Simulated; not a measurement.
TlI, DFT, r2SCAN, all-electron LAPW, scalar-relativistic, run on 1 thread of Intel(R) Xeon(R) Platinum 8488C (Sapphire Rapids) on a shared host.

The cell is COD entry 9008795, as deposited and not checked against the literature; nothing was relaxed.

Command: `dft run input.yaml --threads 1 --pin off --max-ram 2048MiB --backend cpu --events-out ev --progress --plain --runs-dir out`

```yaml
crystal:
  lattice:
    - [4.198, 0.0, 0.0]
    - [0.0, 4.198, 0.0]
    - [0.0, 0.0, 4.198]
  atoms:
    - { symbol: Tl, position: [0.0, 0.0, 0.0] }
    - { symbol: I, position: [0.5, 0.5, 0.5] }
kpoints:
  mp_grid: { grid: [6, 6, 6] }
  band_path:
    path:
      - [0.0, 0.0, 0.0]
      - [0.0, 0.5, 0.0]
      - [0.5, 0.5, 0.0]
      - [0.0, 0.0, 0.0]
      - [0.5, 0.5, 0.5]
      - [0.0, 0.5, 0.0]
      - [0.5, 0.5, 0.5]
      - [0.5, 0.5, 0.0]
    npoints: 5
scf:
  occupations: { method: fermi_dirac, width: 0.03 }
hamiltonian:
  xc: r2scan
  pseudopotentials: { kind: all_electron, lapw: { basis_error: 0.0005 } }
output:
  forces: true
  stress: true
  eigenvalues: true
```

Question: How large is the problem that the program sets up?

Answer: 20 irreducible k-points, 257 plane waves at Γ, 36 bands.

Question: About how long does it take, and how much memory does it use?

Answer: 11 s of wall time for 9 SCF iterations, with a peak of 0.44 GiB. Times on shared machines scatter by tens of per cent.

Question: And the same cell and mesh by frozen-core PAW, asked for forces, stress, eigenvalues, efg, write_density, write_potential, elf and the same band path, on the same hardware?

Answer: 8.3 s, peak memory 0.58 GiB.
